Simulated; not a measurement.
**Si2Ni: the effect of functional**

Crystal: Si2Ni.

```
CELL_PARAMETERS angstrom
0.00000 2.66647 2.66647
2.66647 0.00000 2.66647
2.66647 2.66647 0.00000
ATOMIC_POSITIONS crystal
Ni 0.00000 0.00000 0.00000
Si 0.75000 0.75000 0.75000
Si 0.25000 0.25000 0.25000
```

The cell isn't the ideal one: volume scaled by 0.96.

Alike in all runs:

| Item | Value |
| --- | --- |
| Program | unnamed code |
| Task | single point |
| Potentials or basis | all-electron LAPW, scalar-relativistic |
| Basis error allowed | 0.002 eV/atom |
| k mesh | 9 × 9 × 9 |
| Occupations | fermi-dirac, width 0.05 eV |
| Spin | collinear spin, ferromagnetic start |
| Starting moments | [1.0, 0.0, 0.0] μB |

```tsv
functional	cutoff	pressure (GPa)
LDA	279 eV (chosen from the basis error)	2.0
PBEsol	279 eV (chosen from the basis error)	?
r2SCAN	278 eV (chosen from the basis error)	5.0
```

What does the run with functional PBEsol give?

Pressure 5.8 GPa.

Caveats: the starting moments weren't kept.

Wall times with 3 atoms in the input: LDA single point, 7.6 s; PBEsol single point, 8.6 s; r2SCAN single point, 18 s. They ran on 4 threads of AMD EPYC 7R43 (Zen 3). This isn't a like-for-like benchmark. The hosts were shared with other jobs. The program was a development build.
